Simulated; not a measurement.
# A point defect in GaP

Computed with DFT PBE, scalar-relativistic, plane waves, PAW. Settings: 420 eV cutoff, 2×2×2 k-mesh, shifted by half a step, Gaussian smearing of 0.01 eV, collinear spin in charge +1 alone.

Host crystal, relaxed:

```
Ga P
1.0
     3.88110    0.00000    0.00000
    -1.94055    3.36113    0.00000
     0.00000    0.00000    6.39383
Ga P
2 2
Cartesian
  1.9405 1.1204 3.1966
  0.0000 2.2408 -0.0003
  1.9405 1.1204 5.5885
  0.0000 2.2408 2.3916
```

Supercell of 36 atoms, rows in host cell vectors: 2 1 -1; -1 -2 -1; -1 1 -1. Atoms relax at the host's cell from a start displaced at random by 0.05 Å near the defect, so other minima may exist. The cell is small, so energies carry finite-size errors of tenths of an eV. The host's Kohn–Sham gap is 1.29 eV. Atoms are taken from and returned to the elements' standard states. Charged cells are corrected for image charges with the computed static dielectric tensor (mean 12.4) and aligned with the host's potential at far atoms (alignment terms reach 0.36 eV). No band-filling term is added, and the Fermi level counts from the host's valence band top.

Spin-orbit coupling is left out, which matters for the bands and energies of heavy elements.

The defect is a foreign atom on a Ga site at (0.667, 0.333, 0.500) of the host cell.

```json
{"charge": "+2", "E_f at the valence band top (eV)": "1.72", "over the neutral state (eV)": "-1.03", "moment (μB)": "0.00", "largest move (Å)": "0.13", "atoms near the site": "3 P at 2.51 Å, 1 P at 2.52 Å"}
{"charge": "+1", "E_f at the valence band top (eV)": "2.00", "over the neutral state (eV)": "-0.75", "moment (μB)": "0.50", "largest move (Å)": "0.26", "atoms near the site": "2 P at 2.58 Å, 2 P at 2.59 Å"}
{"charge": "0", "E_f at the valence band top (eV)": "2.75", "over the neutral state (eV)": "0.00", "moment (μB)": "0.00", "largest move (Å)": "0.28", "atoms near the site": "3 P at 2.64 Å, 1 P at 2.67 Å"}
```

Among the charges computed the stable one is +2 at the valence band top, changing to +1 at 0.28 eV, changing to 0 at 0.75 eV. In charge +1 the cell has partly filled bands: a level of the defect may be part filled, the carrier may sit in the host's bands, or levels may cross between the k points, so transitions that involve it are doubtful. Fractional moments come from partly filled bands of the small cell.

Question: Which element is it? Judge by the nearest distance in charge 0 and covalent radii.
A. F
B. H
C. Sb
D. Co
E. B

Answer: C. The nearest neighbour is P at 2.64 Å, and the summed covalent radii with P are 1.91 Å for B, 2.33 Å for Co, 1.64 Å for F, 1.38 Å for H, 2.46 Å for Sb, so Sb fits best. Bonds can miss such sums by a tenth of an ångström or more.

This wurtzite form isn't the usual stable structure of the compound.

Cost: 7 of the runs behind this (inputs of 2 to 36 atoms) took 5.6 s to 6.4 min of wall time each (median 28 s), on 1 to 4 threads of Arm Neoverse V1 or Arm Neoverse V2 (where recorded). For example: PBE single point, 12 s on 4 threads; PBE relaxation (3 runs), 2.2 to 6.4 min each on 4 threads. Launch command of the longest: `dft run input.yaml --threads 4 --pin off --max-ram 10240MiB --backend cpu --events-out ev --progress --plain --runs-dir out`. This isn't a like-for-like benchmark. Some machines were shared, so the times are rough. The program was a development build.
